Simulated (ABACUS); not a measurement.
The system is TaRu.

```
CELL_PARAMETERS angstrom
3.18700 0.00000 0.00000
0.00000 3.18700 0.00000
0.00000 0.00000 3.18700
ATOMIC_POSITIONS crystal
Ta 0.50000 0.50000 0.50000
Ru 0.00000 0.00000 0.00000
```

* Program: ABACUS 3.10.1
* Task: single point
* Functional: PBE
* Potentials or basis: PseudoDojo NC SR 0.4.1 PBE standard
* Cutoff: 1143 eV
* Density cutoff: 4572 eV
* Basis: plane waves
* k mesh: 8 × 8 × 8
* Occupations: fermi-dirac, width 0.05 eV
* Spin: no spin polarisation

On this cell: pressure -2.6 GPa; largest force zero by symmetry; band gap on the k mesh none (metal or under the smearing width).

The same run follows on a disturbed copy (atoms moved at random, drawn with an rms of 0.05 Å):

```xyz
2
Lattice="3.1870 0.0000 0.0000 0.0000 3.1870 0.0000 0.0000 0.0000 3.1870" Properties=species:S:1:pos:R:3 pbc="T T T"
Ta    1.5433    1.5920    1.6157
Ru   -0.0075   -0.0529    0.0197
```

Q: What does the disturbed cell give?

A: The energy (extrapolated to zero smearing) moves by +4.3 meV/atom; pressure -2.3 GPa; largest force 0.267 eV/Å; band gap on the k mesh none (metal or under the smearing width).

Forces on the atoms (eV/Å):
```
Ta   0.172 -0.204 -0.011
Ru  -0.172  0.204  0.011
```

Stress tensor (GPa, compression positive):
```
-2.35 -0.12  0.00
-0.12 -2.47  0.01
 0.00  0.01 -2.08
```

Cost: of two timed runs behind this (PBE single point; inputs of 2 atoms), the shorter took 8.1 s of wall time and the longer 40 s, on 4 MPI ranks of AMD EPYC 7R43 (Zen 3). Launch command: `OMP_NUM_THREADS=1 mpirun -np 4 abacus > log`. The hosts were shared, so the times are rough.
